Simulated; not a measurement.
# Cu3Sn (P6_3/mmc), one atom moved along a line

Method: DFT PBEsol, scalar-relativistic, plane waves, PAW. Settings: plane waves to 420 eV, k-mesh 12×12×10 (Γ-centred), Gaussian smearing 0.15 eV. No spin polarisation. Energies are free energies at this smearing, counted from the undisturbed cell; pressure is positive in compression.

Reference structure (relaxed at this level; it needn't be the usual structure):

```
Cu Sn
1.0
     5.45389    0.00000    0.00000
    -2.72694    4.72320    0.00000
     0.00000    0.00000    4.29241
Cu Sn
6 2
Direct
  0.15612 0.84388 0.75000
  0.31225 0.15612 0.25000
  0.84388 0.68775 0.25000
  0.15612 0.31225 0.75000
  0.68775 0.84388 0.75000
  0.84388 0.15612 0.25000
  0.33333 0.66667 0.25000
  0.66667 0.33333 0.75000
```

Atom 1 (Cu) is moved by x along the Cartesian unit vector (-0.500, 0.866, 0.000); the cell and all other atoms stay fixed. The cell is metallic on the mesh throughout.

```csv
x (Å),ΔE (meV/cell),force along x on the moved atoms (eV/Å),pressure (GPa)
-0.2000,?,?,0.1
-0.1333,?,0.55,?
-0.0667,8.9,0.28,-0.1
0.0000,0.0,-0.01,0.0
0.0667,11.3,-0.33,0.2
0.1333,45.2,-0.69,0.5
0.2000,105.3,-1.12,1.0
```

(1) Give the withheld values.

Results:

(1) ΔE (meV/cell) at x (Å) = -0.2000: 81.8; force along x on the moved atoms (eV/Å) at x (Å) = -0.2000: 0.81; ΔE (meV/cell) at x (Å) = -0.1333: 36.4; pressure (GPa) at x (Å) = -0.1333: -0.1.

Cost: 7 of the runs behind this (PBEsol single point; inputs of 8 atoms) took 12 to 63 s of wall time each (median 61 s), on 2 threads of AMD EPYC 9R45 (Zen 5). Launch command: `dft run input.yaml --threads 2 --pin off --max-ram 5120MiB --backend cpu --events-out ev --progress --plain --runs-dir out`. The hosts were shared with other jobs. The program was a development build.
